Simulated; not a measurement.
**What is wrong with this input? (P)**

Intended: P, PBE, plane waves and PAW. The input:

```yaml
crystal:
  lattice:
    - [2.4246941115, 0.0, 0.0]
    - [0.0, 2.4385351442, 0.0]
    - [-0.0203144631, 0.0, 4.8524328982]
  atoms:
    - { symbol: P, position: [0.99999997, 0.0, 0.25057464] }
    - { symbol: P, position: [3.0e-08, 0.0, 0.74942536] }
basis:
  ecutwfc: 420
kpoints:
  mp_grid: { grid: [1, 1, 1] }
hamiltonian:
  xc: pbe
scf:
  occupations: { method: gaussian, width: 0.1 }
output:
  forces: true
  stress: true
  eigenvalues: true
```

Command:

```bash
dft run input.yaml --threads 2 --pin off --max-ram 2560MiB --backend cpu --events-out ev --progress --plain --runs-dir out
```

From the log (HF is the Harris–Foulkes energy, dr2 the density residual in eV):

```text
Pseudopotential: P, paw, valence charge 5, recommended cutoff 420 eV (normal)
Crystal: 2 atoms, lattice volume = 28.691 Å³
Basis set: ecut = 420 eV, 545 PW (Γ), exchange–correlation on 36×36×72 points (8 copies of the dense FFT grid, shifted against one another)
Bands: 9, of which v1, the nominal top of the filled ones, is band 5 counted from 1 (4 counted from 0)
Symmetry: 4 space group operations
Space group: P2/m (ITA 10), of the structure as read, at distance tolerance 3.1e-5 Å
k-points: 1
Initial density: superposition of atomic densities, corrected by the library's trained network
SCF iter   1: HF=-1498.412045 eV  Δρ=7.21e-2  dr2=7.43e-1
SCF iter   2: HF=-1498.431023 eV  Δρ=4.14e-2  dr2=2.31e-1
SCF iter   3: HF=-1498.525033 eV  Δρ=4.61e-2  dr2=3.48e-1
SCF iter   4: HF=-1498.505597 eV  Δρ=1.38e-2  dr2=2.45e-2
   ...
SCF iter   8: HF=-1498.512354 eV  Δρ=1.01e-4  dr2=5.80e-6
SCF iter   9: HF=-1498.512353 eV  Δρ=1.73e-5  dr2=2.33e-7
SCF iter  10: F=-1498.512353 eV  HF=-1498.512353 eV  Δρ=5.17e-6  dr2=5.81e-9
SCF 1 converged in 10 iterations: F = -1498.512353 eV  dr2 = 5.81e-9
SCF converged after 10 iterations
Free energy (F): -1498.512353 eV
E sigma→0 (E₀):  -1498.473507 eV
Entropy (-TS):   -0.077692 eV (-38.846 meV/atom)
Fermi energy:    16.425864 eV
--- Forces (eV/Å), atoms counted from 1 ---
  atom   1  P      0.00007045     0.00000000     0.02113443
  atom   2  P     -0.00007045     0.00000000    -0.02113443
--- Stress (GPa, compression-positive) ---
       82.211708       0.000000      -0.173521
        0.000000     169.756286       0.000000
       -0.173521       0.000000      -8.117555
  P = ⅓ Tr σ = 81.2835 GPa (812.835 kbar)
```

Question: The run converged, but its numbers aren't those of the intended crystal and state. Why?

Answer: The fault is one k-point for a metal. One point can't sample a Fermi surface. The cure is a converged mesh.

Mended input, as a difference:

```diff
 kpoints:
-  mp_grid: { grid: [1, 1, 1] }
+  mp_grid: { grid: [18, 18, 10] }
```

Result of the mended run: a pressure of 2.57 GPa, a largest force of 0.005 eV/Å, no gap. The faulty run's energy lay 6.34 eV per atom higher.

The mended run took 18 s on 2 threads of Arm Neoverse N1 (shared host), peak memory 0.49 GiB.

This simple cubic form isn't the element's structure at ambient conditions.